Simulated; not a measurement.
## Th₂TeN₂, relaxation

Launch command:

```bash
dft run input.yaml --threads 2 --pin off --max-ram 3584MiB --backend cpu --events-out ev --progress --plain --runs-dir out
```

Input:

```yaml
crystal:
  lattice:
    - [0.0, 4.081037, 0.0]
    - [4.081037, 0.0, 0.0]
    - [2.040518, 2.040518, -6.486554]
  atoms:
    - { symbol: Th, position: [0.344, 0.344, 0.312] }
    - { symbol: Th, position: [0.656, 0.656, 0.688] }
    - { symbol: Te, position: [0.0, 0.0, 0.0] }
    - { symbol: "N", position: [0.25, 0.75, 0.5] }
    - { symbol: "N", position: [0.75, 0.25, 0.5] }
  symmetry: { tolerance: 0.0003 }
kpoints:
  mp_grid: { grid: [7, 7, 7], shift: [0, 0, 0] }
magnetization:
  spin_polarized: false
scf:
  occupations: { method: fermi_dirac, width: 0.1123 }
  lower_state_search: "off"
hamiltonian:
  pseudopotentials: { kind: paw }
  xc: pbe
basis:
  ecutwfc: 420
  fft_grid_basis: typed
relax:
  max_steps: 80
  cell: { p_target: 0.0 }
output:
  forces: true
  stress: true
  eigenvalues: true
  bader: true
  populations: true
  elf: true
  write_potential: true
  volumetric_format: npy
  dos:
    e_range: [-12, 8]
    de: 0.05
    projected: { site_lists: { "N": ["N"], Te: [Te], Th: [Th] } }
  write_density: true
checkpoint:
  read: saved_state
```

Origin of the cell: a database entry, scaled a little.

The saved state is a converged single point of the same cell.

Steps («new basis» is an SCF on plane waves selected anew at the same cell):

| step | ΔF (meV/atom) | max force component (eV/Å) | P (GPa) | volume (Å³) | SCF iterations | step was |
| --- | --- | --- | --- | --- | --- | --- |
| 1 | 0.0 | 2.080 | -1.88 | 108.03 | 5 | accepted |
| 2 | 32.5 | 3.055 | 8.01 | 109.14 | 6 | rejected |
| 3 | -34.8 | 0.015 | 0.30 | 110.03 | 9 | accepted |
| 4 | -35.8 | 0.037 | 0.20 | 110.65 | 6 | accepted |
| 5 | -35.8 | 0.001 | 0.03 | 110.85 | 5 | accepted |
| 6 | -36.5 | 0.000 | 0.08 | 110.85 | 6 | new basis |
| 7 | -36.5 | 0.001 | 0.00 | 110.97 | 5 | accepted |
| 8 | -36.5 | 0.001 | 0.00 | 110.97 | 5 | new basis |

Step 1, with forces in eV/Å:

```xyz
5
Lattice="0.000 4.081 0.000 4.081 0.000 0.000 2.041 2.041 -6.487" Properties=species:S:1:pos:R:3:forces:R:3 pbc="T T T" step=1
Th    2.041    2.041   -2.024    0.000    0.000   -2.080
Th    4.081    4.081   -4.463    0.000    0.000    2.080
Te    0.000    0.000    0.000    0.000    0.000    0.000
N     4.081    2.041   -3.243    0.000    0.000    0.000
N     2.041    4.081   -3.243    0.000    0.000    0.000
```

Step 3, with forces in eV/Å:

```xyz
5
Lattice="0.000 4.117 0.000 4.117 0.000 0.000 2.059 2.059 -6.491" Properties=species:S:1:pos:R:3:forces:R:3 pbc="T T T" step=3
Th    2.059    2.059   -2.115    0.000    0.000   -0.015
Th    4.117    4.117   -4.376    0.000    0.000    0.015
Te    0.000    0.000    0.000    0.000    0.000    0.000
N     4.117    2.059   -3.246    0.000    0.000    0.000
N     2.059    4.117   -3.246    0.000    0.000    0.000
```

Step 4, with forces in eV/Å:

```xyz
5
Lattice="0.000 4.107 0.000 4.107 0.000 0.000 2.054 2.054 -6.560" Properties=species:S:1:pos:R:3:forces:R:3 pbc="T T T" step=4
Th    2.054    2.054   -2.143    0.000    0.000    0.037
Th    4.107    4.107   -4.417    0.000    0.000   -0.037
Te    0.000    0.000    0.000    0.000    0.000    0.000
N     4.107    2.054   -3.280    0.000    0.000    0.000
N     2.054    4.107   -3.280    0.000    0.000    0.000
```

Step 8, with forces in eV/Å:

```xyz
5
Lattice="0.000 4.106 0.000 4.106 0.000 0.000 2.053 2.053 -6.582" Properties=species:S:1:pos:R:3:forces:R:3 pbc="T T T" step=8
Th    2.053    2.053   -2.151    0.000    0.000   -0.001
Th    4.106    4.106   -4.431    0.000    0.000    0.001
Te    0.000    0.000    0.000    0.000    0.000    0.000
N     4.106    2.053   -3.291    0.000    0.000    0.000
N     2.053    4.106   -3.291    0.000    0.000    0.000
```

```yaml
Free_energy_lowered_by: 36.5 meV/atom
Volume_change: 2.72 %
Final_pressure: 0.00 GPa
Relaxation_steps_listed: 8
Formation_energy_elements_under_the_same_functional_gases_as_molecules_uncorrected: -1.803 eV/atom
```

Caveats: no spin-orbit coupling, though heavy elements are present; the relaxation held the start's symmetry, so the end may be a saddle point.

Time: 72 s of wall time on 2 CPU thread(s) of a shared host, from a saved density.
